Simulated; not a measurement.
## AlGaAs$_{2}$: strain energy, fitted

AlGaAs$_{2}$, R3m, a = 4.009 Å, c = 19.633 Å. The structure is a Materials Project entry; whether it is the stable form wasn't checked. The program: PBEsol, PAW, 420 eV, Γ-centred 12×12×2 mesh on 12 atoms, Gaussian smearing 0.02 eV; no spin polarisation. Series: biaxial strain in the a-b plane, c and atoms relaxed; x is the strain in per cent. y is the free energy over the unstrained cell, V0 = 22.767 Å³/atom.

```
x (%) y (meV/atom)
 -4.0             ?
 -2.0          9.31
  0.0          0.00
  2.0          8.77
  4.0         33.37
```

Problem. Fit y = c2 x² + c3 x³ to the other rows, turn c2 into a modulus, and predict the missing energy.

Solution. Least squares on the rows shown. y = 2.2523 x² − 0.041433 x³. In eV per unit strain² c2 is 22.52; M is the biaxial modulus (E = M V0 ε²): 22.52 × 160.2 / (22.767) = 158 GPa. The unstrained cell keeps some stress along the strain, worth a slope of 0.06 meV/atom per %, which the form leaves out. At x = -4.0 the fit asked for gives 38.69 meV/atom. The run gave 38.89 meV/atom, so the fit is 0.20 meV/atom too low, 0.51 % of the span of the series, against an rms of 0.06 meV/atom on the fitted rows. The row lies outside the fitted range. With a term in x⁴ added, a fit to the same known rows (none to spare) predicts 37.69 meV/atom, further off still.

Run times: 10 of the runs behind this (inputs of 12 atoms) took 92 s to 5.4 min of wall time each (median 2.9 min), on one thread of Arm Neoverse V2 or Intel Xeon 6975P-C (Granite Rapids). Of these: PBEsol single point, 92 s; PBEsol cell relaxation (4 runs), 3.7 to 4 min each. This isn't a like-for-like benchmark. The hosts were shared, so the times are rough. The program was a development build.
